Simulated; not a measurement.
# Mn3Ge: all-electron results

```
Mn Ge
1.0
     3.80190    0.00000    0.00000
     0.00000    3.80190    0.00000
     0.00000    0.00000    3.80190
Mn Ge
3 1
Direct
  0.00000 0.50000 0.50000
  0.50000 0.00000 0.50000
  0.50000 0.50000 0.00000
  0.00000 0.00000 0.00000
```

Atoms are numbered in the order listed.


Runs of this kind can end on a higher state of the open shell or of the magnetic order, so this needn't be the ground state of the method.

Levels of theory: DFT, PBE, all-electron LAPW, scalar-relativistic; DFT, PBE, PAW with the program's default frozen-core files, scalar-relativistic; DFT, PBE, all-electron PAW with datasets made for the crystal, scalar-relativistic.

For LAPW: a Γ-centred 11×11×11 k mesh, Fermi–Dirac smearing of 0.08 eV, basis error target 1 meV/atom, spin-polarised from start moments Mn1 4, Mn2 4, Mn3 4 μB. PAW takes a cutoff of 420 eV at this cell. The crystal-made all-electron datasets (AE datasets) take a cutoff of 260 eV at this cell. The runs share mesh, smearing and spin set-up. Values come from LAPW unless marked.

- Pressure at this cell: -122.0 kbar
- Band gap: none: bands cross the Fermi level, a metal
- Moment of the cell: 7.11 μB
- Moments in the spheres: Mn1 2.42, Ge4 -0.15 μB
- Density of states at the Fermi level (0.2 eV bin): 4.46 states/eV per cell
- Löwdin charges (with 0.52 e of the cell spilling out of the atomic basis, so their sizes and signs hang on that basis): Mn1 0.44, Ge4 -0.79 e
- Bader charges (from the PAW run): Mn1 +0.18, Ge4 -0.53 e
- Contact hyperfine fields (crystal-made datasets): Mn1 -18.0, Ge4 5.8 T, core polarisation included, positive along the moment of the spin-up electrons
- Volume per atom: 13.74 Å³

Timing: 3 timed runs behind this (inputs of 4 atoms) took 73 s to 2 min of wall time each, on one thread (processor not recorded). The program was a development build.
